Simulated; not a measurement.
Write the native input for the program that does the following.

| Item | Value |
| --- | --- |
| Task | elastic constants |
| Functional | PBE |
| Potentials or basis | all-electron LAPW, scalar-relativistic |
| Cutoff | 189 eV (chosen from the basis error) |
| Basis error allowed | 0.002 eV/atom |
| k mesh | 6 × 6 × 6 |
| Occupations | fermi-dirac, width 0.05 eV |
| Spin | no spin polarisation |

Crystal: MgSe.

```
CELL_PARAMETERS angstrom
0.00000 2.72550 2.72550
2.72550 0.00000 2.72550
2.72550 2.72550 0.00000
ATOMIC_POSITIONS crystal
Se 0.50000 0.50000 0.50000
Mg 0.00000 0.00000 0.00000
```

One way to write it, as run:

input.yaml

```yaml
crystal:
  lattice:
    - [0.0, 2.7255, 2.7255]
    - [2.7255, 0.0, 2.7255]
    - [2.7255, 2.7255, 0.0]
  atoms:
    - { symbol: Se, position: [0.5, 0.5, 0.5] }
    - { symbol: Mg, position: [0.0, 0.0, 0.0] }
kpoints:
  mp_grid: { grid: [6, 6, 6] }
scf:
  occupations: { method: fermi_dirac, width: 0.05 }
hamiltonian:
  xc: pbe
  pseudopotentials: { kind: all_electron, lapw: { basis_error: 0.002 } }
output:
  forces: true
  stress: true
elastic:
  mode: clamped_ion
  stencil: two_point
```

Potentials or basis: all-electron LAPW, scalar-relativistic.

Command:

```console
$ dft run input.yaml --threads 1 --pin off --max-ram 3072MiB --backend cpu --events-out ev --progress --plain --runs-dir out
```

It gave:

```yaml
Pressure: 2.1 GPa
Band_gap_on_the_k_mesh: 1.82 eV, indirect (least direct gap 2.60 eV)
Clamped-ion_elastic_constants_C11_C12_C44: 133, 37, 44 GPa
Voigt_bulk_modulus: 69 GPa
```

It took 23 s on 1 thread of Arm Neoverse V1, with other jobs on the host, peak memory 0.28 GiB.
